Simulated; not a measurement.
A relaxation computed with an electronic-structure code, from input to last step.

```yaml
crystal:
  lattice:
    - [3.8500009506, 0.0, 0.0]
    - [-1.9250004753, 3.3341986279, 0.0]
    - [0.0, 0.0, 5.2]
  atoms:
    - { symbol: Ca, position: [0.0, 0.0, 0.0] }
    - { symbol: Si, position: [0.3333333333, 0.6666666667, 0.4] }
    - { symbol: Si, position: [0.6666666667, 0.3333333333, 0.6] }
basis:
  ecutwfc: 420
kpoints:
  mp_grid: { grid: [6, 6, 4] }
hamiltonian:
  xc: pbe
scf:
  occupations: { method: gaussian, width: 0.1 }
  lower_state_search: "off"
output:
  forces: true
  stress: true
  eigenvalues: true
relax:
  adjacent_minimum: "off"
  f_tol: 0.04
  max_steps: 70
  cell: { stress_tol: 0.4 }
```

```bash
dft run input.yaml --threads 1 --pin off --max-ram 2560MiB --backend cpu --events-out ev --progress --plain --runs-dir out
```

Method: DFT PBE, scalar-relativistic, plane waves, PAW.

Of 4 frames 3 are shown, positions in Å and forces in eV/Å; the SCF threshold varies from step to step. Steps run on the plane waves of an earlier cell, with a Pulay correction in the pressure. The basis is chosen afresh for the last frame, the zero of the energies, and at times for earlier ones too; energy and pressure step there, also at an unchanged geometry.

```xyz
3
Lattice="3.8500 0.0000 0.0000 -1.9250 3.3342 0.0000 0.0000 0.0000 5.2000" Properties=species:S:1:pos:R:3:forces:R:3 pbc="T T T" step=1 free_energy_over_end_meV_per_atom=31.55 pressure_GPa=-1.16
Ca    0.0000    0.0000    0.0000    0.0000    0.0000    0.0000
Si    0.0000    2.2228    2.0800    0.0000    0.0000    0.8340
Si    1.9250    1.1114    3.1200    0.0000    0.0000   -0.8340
3
Lattice="3.9549 0.0000 0.0000 -1.9775 3.4251 0.0000 0.0000 0.0000 4.9482" Properties=species:S:1:pos:R:3:forces:R:3 pbc="T T T" step=2 free_energy_over_end_meV_per_atom=6.45 pressure_GPa=-2.31
Ca    0.0000    0.0000    0.0000    0.0000    0.0000    0.0000
Si    0.0000    2.2834    2.0564    0.0000    0.0000    0.0478
Si    1.9775    1.1417    2.8919    0.0000    0.0000   -0.0478
3
Lattice="3.9041 0.0000 0.0000 -1.9521 3.3811 0.0000 0.0000 0.0000 4.8995" Properties=species:S:1:pos:R:3:forces:R:3 pbc="T T T" step=4 free_energy_over_end_meV_per_atom=0.00 pressure_GPa=-0.14
Ca    0.0000    0.0000    0.0000    0.0000    0.0000    0.0000
Si    0.0000    2.2540    2.0351    0.0000    0.0000    0.0216
Si    1.9521    1.1270    2.8644    0.0000    0.0000   -0.0216
```

The run took 3.3 s on 1 thread of Intel(R) Xeon(R) 6975P-C (Granite Rapids), with other jobs on the host, peak memory 0.38 GiB.

The k mesh is coarse.